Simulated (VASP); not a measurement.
# Al2Ru (I4/mmm) in VASP: notebook

The runs below take Al2Ru through single point, with PBE.

Everything below comes from runs of VASP 6.6.1. Logs are shortened: lines on timing, memory, paths and dates and some standing lists are left out, and cuts for length are marked.

### Step 1. The crystal as given

Symmetry: I4/mmm, No. 139, tetragonal system. Conventional cell: a = 3.121 Å, b = 3.121 Å, c = 8.444 Å, α = 90.00°, β = 90.00°, γ = 90.00°. Ru (site symmetry 4/mmm) has 10 Al at 2.58 to 2.88 Å as nearest neighbours. Al (site symmetry 4mm) has 5 Ru at 2.58 to 2.88 Å and 5 Al at 2.69 Å as nearest neighbours.

The cell comes from a database or a generator and needn't be the stable form of this composition.

### Step 2. Single point, PBE

INCAR reads:

```
PREC = Accurate
ENCUT = 450
EDIFF = 1E-6
ISMEAR = 1
SIGMA = 0.1
LREAL = Auto
LASPH = T
NELM = 100
ALGO = Normal
ISIF = 2
LWAVE = F
LCHARG = F
GGA = PE
ADDGRID = F
```

KPOINTS reads:

```
regular mesh
0
Gamma
  5 5 5
```

POSCAR reads:

```
Al2Ru
1.0
   -1.5604216200      1.5604216200      4.2218055900
    1.5604216200     -1.5604216200      4.2218055900
    1.5604216200      1.5604216200     -4.2218055900
Ru Al
1 2
Direct
    0.0000000000      0.0000000000      0.0000000000
    0.3407978100      0.3407978100      0.0000000000
    0.6592021900      0.6592021900      0.0000000000
```

Potentials or basis: VASP PAW PBE potentials, release 64 (Ru_pv, Al).

On the command line:

```
$ cat potpaw_PBE.64/Ru_pv/POTCAR potpaw_PBE.64/Al/POTCAR > POTCAR
$ mpirun -np 1 vasp_std > vasp.out
```

OUTCAR:

```text
PREC = Accurate
   ENCUT = 450
   EDIFF = 1E-6
   ISMEAR = 1
   LREAL = Auto
   LASPH = T
   NELM = 100
   ISIF = 2
   GGA = PE

 Found     18 irreducible k-points:

 Following reciprocal coordinates:
            Coordinates               Weight
  0.000000  0.000000  0.000000      1.000000
  0.200000  0.000000 -0.000000      8.000000
  0.400000  0.000000 -0.000000      8.000000
  0.200000  0.200000 -0.000000      8.000000
  0.400000  0.200000 -0.000000     16.000000
 -0.400000  0.200000  0.000000     16.000000
   k-points           NKPTS =     18   k-points in BZ     NKDIM =     18   number of bands    NBANDS=     14
   number of dos      NEDOS =    301   number of ions     NIONS =      3
   total plane-waves  NPLWV =  46656
   dimension x,y,z NGX =    36 NGY =   36 NGZ =   36
   dimension x,y,z NGXF=    72 NGYF=   72 NGZF=   72
   ions per type =               1   2
   NGX,Y,Z   is equivalent  to a cutoff of  12.56, 12.56, 12.56 a.u.
   NGXF,Y,Z  is equivalent  to a cutoff of  25.13, 25.13, 25.13 a.u.
 SYSTEM =  unknown system
   PREC   = accura    normal or accurate (medium, high low for compatibility)
   ISTART =      0    job   : 0-new  1-cont  2-samecut
   ICHARG =      2    charge: 1-file 2-atom 10-const
   ISPIN  =      1    spin polarized calculation?
   LNONCOLLINEAR =      F non collinear calculations
   LSORBIT =      F    spin-orbit coupling
   LASPH  =      T    aspherical Exc in radial PAW
   ENCUT  =  450.0 eV  33.07 Ry    5.75 a.u.   8.24  8.24  8.24*2*pi/ulx,y,z
   NELM   =    100;   NELMIN=  2; NELMDL= -5     # of ELM steps
   EDIFF  = 0.1E-05   stopping-criterion for ELM
   LREAL  =      T    real-space projection
   EDIFFG = 0.1E-04   stopping-criterion for IOM
   NSW    =      0    number of steps for IOM
   IBRION =     -1    ionic relax: 0-MD 1-quasi-New 2-CG
   NFREE  =      0    steps in history (QN), initial steepest desc. (CG)
   ISIF   =      2    stress and relaxation
   ISYM   =      2    0-nonsym 1-usesym 2-fastsym
   POTIM  = 0.5000    time-step for ionic-motion
   TEBEG  =    0.0;   TEEND  =   0.0 temperature during run
   PSTRESS=    0.0 pullay stress
   NELECT =      20.0000    total number of electrons
   NUPDOWN=      -1.0000    fix difference up-down
   EMIN   =  10.00;   EMAX   =-10.00  energy-range for DOS
   EFERMI =   0.00;   METHOD = LEGACY
   ISMEAR =     1;   SIGMA  =   0.10  broadening in eV -4-tet -1-fermi 0-gaus
   EFERMI_NEDOS =   21; number of points for ismear=-14 and -15
   IALGO  =     38    algorithm
   IMIX   =      4    mixing-type and parameters
     AMIX     =   0.40;   BMIX     =  1.00
     AMIX_MAG =   1.60;   BMIX_MAG =  1.00
  volume/ion in A,a.u.               =      13.71        92.49
  Fermi-wavevector in a.u.,A,eV,Ry     =   1.287471  2.432967 22.552766  1.657582
  Thomas-Fermi vector in A             =   2.419483
   LORBIT       =      0    0 simple, 1 ext, 2 COOP (PROOUT), +10 PAW based schemes
   GGA     = PE    functional components
   LHFCALC =     F    Hartree Fock is set to
   AEXX    =    0.0000 exact exchange contribution
   IVDW    =     0    specifies the selected vdW correction
   LEPSILON=     F    determine dielectric tensor
   LRPA    =     F    only Hartree local field effects (RPA)
 non-spin polarized calculation
 Methfessel and Paxton  Order N= 1 SIGMA  =   0.10
  energy-cutoff  :      450.00
  volume of cell :       41.12
 maximum number of plane-waves:       915
 NGX is ok and might be reduce to    36
   NGX = 17   NGY = 17   NGZ = 17

 number of electron      19.9999999 magnetization

 Free energy of the ion-electron system (eV)
  ---------------------------------------------------
  ext. energy  EPLUGINS =         0.00000000
  ---------------------------------------------------
  free energy    TOTEN  =       -18.71317275 eV

  energy without entropy =      -18.71229618  energy(sigma->0) =      -18.71288056

 E-fermi :  10.7454     XC(G=0): -11.9207

 val. band max:       10.7198255515   @ k =  -0.2000   0.2000   0.0000
 cond. band min:      10.7876092274   @ k =   0.4000   0.4000   0.0000
 fundamental gap:      0.0677836759
 Fermi energy:        10.7453822176

 k-point     1 :       0.0000    0.0000    0.0000
  band No.  band energies     occupation
      1     -31.9762      2.00000
      2     -31.9762      2.00000
      3     -31.9150      2.00000
      4      -0.3068      2.00000
      5       5.2110      2.00000
      6       6.8548      2.00000
      7       8.6372      2.00000
      8       8.6420      2.00000
      9       8.6420      2.00000
     10       9.6858      2.00000
     11      13.0280      0.00000
     12      15.2824      0.00000
     13      16.7679      0.00000
     14      16.7679      0.00000

 k-point     2 :       0.2000    0.0000   -0.0000
  band No.  band energies     occupation
      1     -32.0222      2.00000
      2     -31.9721      2.00000
      3     -31.9106      2.00000
      4       0.4299      2.00000
      5       5.4827      2.00000
      6       6.9465      2.00000
      7       7.2413      2.00000
      8       8.8189      2.00000
      9       9.0368      2.00000
     10       9.3061      2.00000
     11      12.8936      0.00000
     12      13.7000      0.00000
     13      14.9170      0.00000
     14      16.5898      0.00000
[... 37 lines left out ...]
      1     -32.0907      2.00000
      2     -32.0103      2.00000
      3     -31.8993      2.00000
      4       3.2279      2.00000
      5       4.9126      2.00000
      6       6.2625      2.00000
      7       7.1709      2.00000
      8       8.0080      2.00000
      9       8.4885      2.00000
     10       9.4951      2.00000
     11      11.2070     -0.00000
     12      13.9036      0.00000
     13      14.4221      0.00000
     14      16.1104      0.00000

 k-point     6 :      -0.4000    0.2000    0.0000
  band No.  band energies     occupation
      1     -32.0907      2.00000
      2     -32.0103      2.00000
      3     -31.8990      2.00000
      4       2.7556      2.00000
      5       5.3435      2.00000
      6       6.4207      2.00000
      7       7.2310      2.00000
      8       7.8170      2.00000
      9       8.6368      2.00000
     10       9.7759      2.00000
     11      11.9913     -0.00000
     12      13.5619      0.00000
     13      14.3963      0.00000
     14      15.1137      0.00000

 [... further k-points ...]

------------------------ aborting loop because EDIFF is reached ----------------------------------------

  FORCE on cell =-STRESS in cart. coord.  units (eV):
  Direction    XX          YY          ZZ          XY          YZ          ZX
  --------------------------------------------------------------------------------------
  -------------------------------------------------------------------------------------
  Total        1.1755857      1.1755857      0.6970395      0.0000000      0.0000000      0.0000000
  in kB       45.8060384     45.8060384     27.1597534      0.0000000      0.0000000      0.0000000
  external PRESSURE =      39.5906100 kB  Pullay stress =       0.0000000 kB

 VOLUME and BASIS-vectors are now :
 -----------------------------------------------------------------------------
  energy-cutoff  :      450.00
  volume of cell :       41.12
      direct lattice vectors                 reciprocal lattice vectors
    -1.560421620  1.560421620  4.221805590     0.000000000  0.320426219  0.118432739
     1.560421620 -1.560421620  4.221805590     0.320426219  0.000000000  0.118432739
     1.560421620  1.560421620 -4.221805590     0.320426219  0.320426219  0.000000000

 POSITION                                       TOTAL-FORCE (eV/Angst)
 -----------------------------------------------------------------------------------
      0.00000      0.00000      0.00000         0.000000      0.000000      0.000000
      0.00000      0.00000      2.87756        -0.000000     -0.000000      0.001800
      0.00000      0.00000      5.56605         0.000000      0.000000     -0.001800
 -----------------------------------------------------------------------------------
    total drift:                                0.000000     -0.000000      0.000000

  FREE ENERGIE OF THE ION-ELECTRON SYSTEM (eV)
  ---------------------------------------------------
  free  energy   TOTEN  =       -18.7131727451 eV

  energy  without entropy=      -18.7122961789  energy(sigma->0) =      -18.71288056
```

Run time: 20 s. Hardware: 1 thread of Intel Xeon 6975P-C (Granite Rapids), shared host; peak memory 0.2 GiB.

The run converged, but some of its settings lie outside the range that counts as converged, so its numbers aren't taken as properties of the crystal.

Results:

```yaml
Free_energy: -18.7132 eV
Pressure: 4.0 GPa
Band_gap_on_the_k_mesh: 0.07 eV, indirect (least direct gap 1.09 eV)
```

Caveat: the k mesh is coarse (spacing up to 0.57 Å⁻¹), so the values aren't converged; an odd mesh through Γ misses points on the zone boundary, where band edges often lie.

### Step 3. Single point, PBE

Edit INCAR of step 2 so:

```diff
@@ -2,6 +2,6 @@
 ENCUT = 450
-EDIFF = 1E-6
+EDIFF = 0.01
 ISMEAR = 1
 SIGMA = 0.1
-LREAL = Auto
+LREAL = F
 LASPH = T
```

KPOINTS is that of step 2.

POSCAR is that of step 2.

Potentials or basis: VASP PAW PBE potentials, release 64 (Ru_pv, Al).

On the command line:

```
$ cat potpaw_PBE.64/Ru_pv/POTCAR potpaw_PBE.64/Al/POTCAR > POTCAR
$ mpirun -np 1 vasp_std > vasp.out
```

OUTCAR:

```text
PREC = Accurate
   ENCUT = 450
   EDIFF = 0.01
   ISMEAR = 1
   LREAL = F
   LASPH = T
   NELM = 100
   ISIF = 2
   GGA = PE

 Found     18 irreducible k-points:

 Following reciprocal coordinates:
            Coordinates               Weight
  0.000000  0.000000  0.000000      1.000000
  0.200000  0.000000 -0.000000      8.000000
  0.400000  0.000000 -0.000000      8.000000
  0.200000  0.200000 -0.000000      8.000000
  0.400000  0.200000 -0.000000     16.000000
[... 181 lines left out ...]

  FORCE on cell =-STRESS in cart. coord.  units (eV):
  Direction    XX          YY          ZZ          XY          YZ          ZX
  --------------------------------------------------------------------------------------
  -------------------------------------------------------------------------------------
  Total        1.2950799      1.2950799      0.7518255      0.0000000      0.0000000      0.0000000
  in kB       50.4620649     50.4620649     29.2944596      0.0000000      0.0000000      0.0000000
  external PRESSURE =      43.4061965 kB  Pullay stress =       0.0000000 kB

 VOLUME and BASIS-vectors are now :
 -----------------------------------------------------------------------------
  energy-cutoff  :      450.00
  volume of cell :       41.12
      direct lattice vectors                 reciprocal lattice vectors
    -1.560421620  1.560421620  4.221805590     0.000000000  0.320426219  0.118432739
     1.560421620 -1.560421620  4.221805590     0.320426219  0.000000000  0.118432739
     1.560421620  1.560421620 -4.221805590     0.320426219  0.320426219  0.000000000

 POSITION                                       TOTAL-FORCE (eV/Angst)
 -----------------------------------------------------------------------------------
      0.00000      0.00000      0.00000         0.000000      0.000000      0.000000
      0.00000      0.00000      2.87756        -0.000000     -0.000000     -0.005964
      0.00000      0.00000      5.56605        -0.000000     -0.000000      0.005964
 -----------------------------------------------------------------------------------
    total drift:                                0.000000     -0.000000      0.000000

  FREE ENERGIE OF THE ION-ELECTRON SYSTEM (eV)
  ---------------------------------------------------
  free  energy   TOTEN  =       -18.7110995623 eV

  energy  without entropy=      -18.7102544607  energy(sigma->0) =      -18.71081786
```

stdout:

```text
POSCAR found type information on POSCAR RuAl
 POSCAR found :  2 types and       3 ions
 scaLAPACK will be used
 LDA part: xc-table for (Slater+PW92), standard interpolation
 POSCAR, INCAR and KPOINTS ok, starting setup
 FFT: planning ... GRIDC
 FFT: planning ... GRID_SOFT
 FFT: planning ... GRID
 WAVECAR not read
 entering main loop
```

It took 7.1 s on 1 thread of Intel Xeon 6975P-C (Granite Rapids), shared host; peak memory 0.19 GiB.

These settings aren't checked as converged: the numbers below hold their error.

What came out:

```yaml
Free_energy: -18.7111 eV
Pressure: 4.3 GPa
Largest_force: 0.006 eV/Å
Band_gap_on_the_k_mesh: 0.07 eV, indirect (least direct gap 1.09 eV)
```

Caveat: the k mesh is coarse (spacing up to 0.57 Å⁻¹), so the values aren't converged; an odd mesh through Γ misses points on the zone boundary, where band edges often lie.

### Step 4. Single point, PBE

Edit INCAR of step 3 so:

```diff
@@ -2,3 +2,3 @@
 ENCUT = 450
-EDIFF = 0.01
+EDIFF = 0.001
 ISMEAR = 1
```

KPOINTS is that of step 3.

POSCAR is that of step 3.

On the command line:

```
$ cat potpaw_PBE.64/Ru_pv/POTCAR potpaw_PBE.64/Al/POTCAR > POTCAR
$ mpirun -np 1 vasp_std > vasp.out
```

Wall time 6.6 s (1 thread of Intel Xeon 6975P-C (Granite Rapids), shared host); peak memory 0.2 GiB.

The run converged, but some of its settings lie outside the range that counts as converged, so its numbers aren't taken as properties of the crystal.

What came out:

```
Free energy            : -18.7110 eV
Pressure               : 3.3 GPa
Band gap on the k mesh : 0.07 eV, indirect (least direct gap 1.09 eV)
```

Caveat: the k mesh is coarse (spacing up to 0.57 Å⁻¹), so the values aren't converged; an odd mesh through Γ misses points on the zone boundary, where band edges often lie.

### Step 5. Single point, PBE

Edit INCAR of step 4 so:

```diff
@@ -2,3 +2,3 @@
 ENCUT = 450
-EDIFF = 0.001
+EDIFF = 1E-4
 ISMEAR = 1
```

KPOINTS is that of step 4.

POSCAR is that of step 4.

On the command line:

```
$ cat potpaw_PBE.64/Ru_pv/POTCAR potpaw_PBE.64/Al/POTCAR > POTCAR
$ mpirun -np 1 vasp_std > vasp.out
```

Run time: 7.7 s. Hardware: 1 thread of Intel Xeon 6975P-C (Granite Rapids), shared host; peak memory 0.19 GiB.

The run converged, but some of its settings lie outside the range that counts as converged, so its numbers aren't taken as properties of the crystal.

What came out:

| Property | Result |
| --- | --- |
| Free energy | -18.7110 eV |
| Pressure | 4.0 GPa |
| Largest force | 0.005 eV/Å |
| Band gap on the k mesh | 0.07 eV, indirect (least direct gap 1.09 eV) |

Caveat: the k mesh is coarse (spacing up to 0.57 Å⁻¹), so the values aren't converged; an odd mesh through Γ misses points on the zone boundary, where band edges often lie.

### Step 6. Single point, PBE

Edit INCAR of step 5 so:

```diff
@@ -2,3 +2,3 @@
 ENCUT = 450
-EDIFF = 1E-4
+EDIFF = 1E-5
 ISMEAR = 1
```

KPOINTS is that of step 5.

POSCAR is that of step 5.

Potentials or basis: VASP PAW PBE potentials, release 64 (Ru_pv, Al).

On the command line:

```
$ cat potpaw_PBE.64/Ru_pv/POTCAR potpaw_PBE.64/Al/POTCAR > POTCAR
$ mpirun -np 1 vasp_std > vasp.out
```

Wall time 8.1 s (1 thread of Intel Xeon 6975P-C (Granite Rapids), shared host); peak memory 0.19 GiB.

The run converged, but some of its settings lie outside the range that counts as converged, so its numbers aren't taken as properties of the crystal.

Results:

| Property | Result |
| --- | --- |
| Free energy | -18.7110 eV |
| Pressure | 3.8 GPa |
| Band gap on the k mesh | 0.07 eV, indirect (least direct gap 1.09 eV) |

Caveat: the k mesh is coarse (spacing up to 0.57 Å⁻¹), so the values aren't converged; an odd mesh through Γ misses points on the zone boundary, where band edges often lie.
